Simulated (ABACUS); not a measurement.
Si:

```
Si
1.0
     0.00000    2.72185    2.72185
     2.72185    0.00000    2.72185
     2.72185    2.72185    0.00000
Si
2
Direct
  0.50000 0.50000 0.50000
  0.75000 0.75000 0.75000
```

- Program: ABACUS 3.10.1
- Task: relaxation of cell and atoms
- Functional: rPW86PBE
- Potentials or basis: SPMS ONCV 1.0 PBE
- Cutoff: 816 eV
- Density cutoff: 3265 eV
- Basis: plane waves
- k mesh: 6 × 6 × 6
- Occupations: fermi-dirac, width 0.05 eV
- Spin: no spin polarisation

At the start: pressure 3.3 GPa; volume 20.16 Å³/atom.

Problem. Where does the relaxation end?

Solution. Over 3 steps the energy falls by 7.6 meV/atom and the volume is 20.92 Å³/atom (+3.8 %); space group Fd-3m (No. 227, to 0.05 Å).

The path:
| step | energy change (eV) | largest force (eV/Å) | pressure (GPa) | volume (Å³) |
| --- | --- | --- | --- | --- |
| 1 | 0.0000 | 0.0000 | 3.34 | 40.33 |
| 2 | -0.0083 | 0.0000 | -2.01 | 42.92 |
| 3 | -0.0153 | 0.0000 | 0.00 | 41.85 |

Final structure:
```yaml
crystal:
  lattice:
    - [0.00000, 2.75557, 2.75557]
    - [2.75557, 0.00000, 2.75557]
    - [2.75557, 2.75557, 0.00000]
  atoms:
    - { symbol: Si, position: [0.50000, 0.50000, 0.50000] }
    - { symbol: Si, position: [0.75000, 0.75000, 0.75000] }
```

Caveat: the potentials were made for another functional, which shifts forces and pressure.

Timing: the rPW86PBE cell relaxation behind this (2 atoms in its input) needed 6.9 s of wall time on 4 MPI ranks of Intel Xeon Platinum 8259CL (Skylake/Cascade Lake). The command was `OMP_NUM_THREADS=1 mpirun -np 4 abacus > log`. The host was shared with other jobs.
